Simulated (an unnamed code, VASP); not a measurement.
# TiSeS (TiSeS, 1T) in two plane-wave programs, part 3 of 3

One calculation is typed for both programs; each brings its own data sets. How far apart do they land? The cell is invented: As first built, before any earlier steps moved the atoms or strained the cell (in the runner's words): 3x3x1 conventional cells of the TiSe2 type (27 atoms: 9 S, 9 Ti, 9 Se); Se/S share their sites, the best of 600 random draws by like-pair counts in two shells; start lattice by linear mixing of the end members' cells; atoms moved at random by 0.02 A. It may not be a known or stable phase. Of the first pair: The structure shown is the start of the unnamed-code relaxation below; VASP solves that cell, so the two are compared at the walk's first step.

VASP 6.6.1 and the unnamed code.

So far. Step 4 (Differences): The forces differ by 11 meV/Å r.m.s., which is 2.0 % of the r.m.s. force of 0.552 eV/Å (both taken over all components). Step 5 (unnamed code: relaxation, PBE): This is the run of step 2 again, met here at its other cell.

**6. VASP: single point, PBE, relaxed cell, pair 2**

Level of this step: PBE, no spin polarisation; plane waves and PAW (S, Ti_sv, Se); invented cell (VASP).

The same cell, functional, mesh and smearing now go to VASP, with its own data sets.

Contents of INCAR:

```
SYSTEM = TiSeS
PREC = Accurate
ENCUT = 500
EDIFF = 1E-06
NELM = 120
ISMEAR = 1
SIGMA = 0.15
LREAL = .FALSE.
ALGO = Normal
GGA = PE
NBANDS = 128
LASPH = .TRUE.
LORBIT = 11
LWAVE = .FALSE.
LCHARG = .FALSE.
ISIF = 2
GGA_COMPAT = .FALSE.
KPAR = 4
```

Contents of POSCAR:

```
TiSeS
1.0
   10.4132810000     -0.0016390000     -0.0005000000
   -5.2080600000      9.0217880000      0.0134680000
   -0.0002810000      0.0085660000      6.7243540000
S Ti Se
9 9 9
Direct
    0.2222200000      0.1126000000      0.7936100000
    0.2214900000      0.7785800000      0.7959900000
    0.4472700000      0.2225700000      0.2071700000
    0.4444400000      0.5556800000      0.2052100000
    0.5567100000      0.4447800000      0.7883100000
    0.7759400000      0.2225300000      0.2040900000
    0.7773800000      0.5544600000      0.2093800000
    0.8898900000      0.4472000000      0.7907800000
    0.8894700000      0.7788000000      0.7940900000
    0.0028000000      0.9982300000      0.9974200000
    0.9967500000      0.3349500000      0.9994200000
    0.9969800000      0.6650200000      0.9935500000
    0.3325900000      0.0025100000      0.9957700000
    0.3391300000      0.3344500000      0.0012100000
    0.3339000000      0.6667000000      0.9976100000
    0.6684900000      0.0035500000      0.0003900000
    0.6675200000      0.3375600000      0.0017200000
    0.6660200000      0.6608900000      0.0001300000
    0.1126400000      0.2246000000      0.2332600000
    0.1109900000      0.5554900000      0.2355100000
    0.2221400000      0.4433500000      0.7647800000
    0.1112500000      0.8875600000      0.2381700000
    0.5550400000      0.1131800000      0.7622900000
    0.4449000000      0.8898000000      0.2328600000
    0.5574100000      0.7781300000      0.7644200000
    0.8914500000      0.1115600000      0.7653600000
    0.7760800000      0.8872600000      0.2329000000
```

Contents of KPOINTS:

```
Automatic mesh
0
Gamma
3 3 4
0 0 0
```

PAW data sets: S, Ti_sv and Se (PBE family, release 64).

The run is started by

```
mpirun -np 4 vasp_std
```

Output:

```text
[banner, memory and clock lines left out]
running    4 mpi-ranks, on    1 nodes
[...]
[... a notice as in an earlier step ...]

 LDA part: xc-table for (Slater+PW92), standard interpolation
 POSCAR, INCAR and KPOINTS ok, starting setup
[...]
entering main loop
       N       E                     dE             d eps       ncg     rms          rms(c)
DAV:   1     0.261822910054E+04    0.26182E+04   -0.96991E+04  4896   0.163E+03
DAV:   2     0.272971441105E+03   -0.23453E+04   -0.22772E+04  4912   0.482E+02
DAV:   3    -0.152658064312E+03   -0.42563E+03   -0.41207E+03  7160   0.179E+02
DAV:   4    -0.198502377328E+03   -0.45844E+02   -0.45586E+02  7104   0.542E+01
[...]
DAV:  18    -0.171832919801E+03   -0.22663E-04   -0.43190E-05  5792   0.269E-02    0.243E-02
DAV:  19    -0.171832919532E+03    0.26974E-06   -0.15582E-05  6560   0.208E-02    0.146E-02
DAV:  20    -0.171832918973E+03    0.55822E-06   -0.69209E-06  5496   0.125E-02
   1 F= -.17183292E+03 E0= -.17182957E+03  d E =-.100336E-01
```

Hardware: 4 MPI ranks of Intel Xeon Platinum 8259CL at 2.50GHz (Skylake/Cascade Lake), shared host.

Parts of OUTCAR (step 6):

```text
  Total        0.0257361      0.0195750      0.1602316      0.0048808     -0.0002380      0.0078217
  in kB        0.0652774      0.0496504      0.4064137      0.0123798     -0.0006037      0.0198391
  external PRESSURE =       0.1737805 kB  Pullay stress =       0.0000000 kB

 POSITION                                       TOTAL-FORCE (eV/Angst)
 -----------------------------------------------------------------------------------
      1.72739      1.02229      5.33792         0.001129     -0.000087     -0.006780
     -1.74868      7.03064      5.36289        -0.001938      0.001079     -0.013565
      3.49833      2.00902      1.39586        -0.006155      0.001722      0.007250
      1.73401      5.01426      1.38717         0.004175     -0.002291      0.010454
      3.48052      4.01855      5.30659         0.000636      0.002057     -0.003751
      6.92107      2.00809      1.37498         0.003243     -0.000177      0.009685
      5.20736      5.00274      1.41502        -0.001442     -0.000473      0.005218
      6.93741      4.03986      5.32306        -0.002777     -0.002837     -0.004952
      5.20604      7.03151      5.34979         0.001142     -0.002988     -0.010450
     -5.16996      9.01436      6.72045         0.006828     -0.002618      0.000186
      8.63472      3.02878      6.72447        -0.004959      0.003486      0.000838
      6.91809      6.00655      6.68944        -0.002798      0.000173      0.000224
      3.45000      0.03063      6.69578        -0.002184     -0.000857     -0.000990
      1.78962      3.01679      0.01247         0.006143      0.000890     -0.000789
[...]
-----------------------------------------------------------------------------------
    total drift:                                0.000160      0.000312     -0.000050

  FREE ENERGIE OF THE ION-ELECTRON SYSTEM (eV)
  ---------------------------------------------------
  free  energy   TOTEN  =      -171.8329189733 eV

  energy  without entropy=     -171.8228853619  energy(sigma->0) =     -171.82957444

[... 1 part as in an earlier step ...]

[... 2 further parts left out ...]
[key lines of the parts left out:]
E-fermi :   3.7286
```

The run ends at a pressure of 0.02 GPa, with forces up to 0.019 eV/Å.

**7. Side by side**

What differs besides the data sets and the points named for the pairs above, as far as they apply: the data sets hold 306 valence electrons in the unnamed code (on its default PAW (the set named soft_2) files) and 216 in VASP; the cutoff is 420 eV in the unnamed code and 500 eV in VASP; the unnamed code's pressure holds a Pulay correction, VASP's none. Total energies have different zeros and are not compared.

Both answers:

```csv
quantity,unnamed code,VASP,difference
pressure (GPa),0.02,0.02,0.00
```

The largest component of a force difference here is 16 meV/Å.

**8. What came out**

```json
{
  "r.m.s. force difference (single point, PBE, start cell, pair 1)": "2.0 % of the r.m.s. force",
  "difference in pressure (single point, PBE, relaxed cell, pair 2)": "0.0021 GPa",
  "r.m.s. force difference (single point, PBE, relaxed cell, pair 2)": "6.0 meV/Å"
}
```

In words: The r.m.s. force difference is 2.0 % of the r.m.s. force (single point, PBE, start cell, pair 1), within the 3 % picked in this series as the mark of a large difference. The data sets hold unlike numbers of valence electrons (306 in the unnamed code and 216 in VASP), so part of the differences may come from the potentials. How closely two codes agree says nothing of how well the functional describes the real material.

[Lines on the potential files, build, host, timing and source positions are cut from VASP's logs without a mark.]

[Logs are printed without paths, hosts, clocks, repeated set-up lines and the standing remarks that a program may print on its own settings, such as how far it seeks lower states.]

[Hosts, paths, dates, database ids (printed as entryN), source tags and the programs' standing remarks are cut or masked in the printed files.]

[VASP runs that did not converge can be left out without a line of their own.]
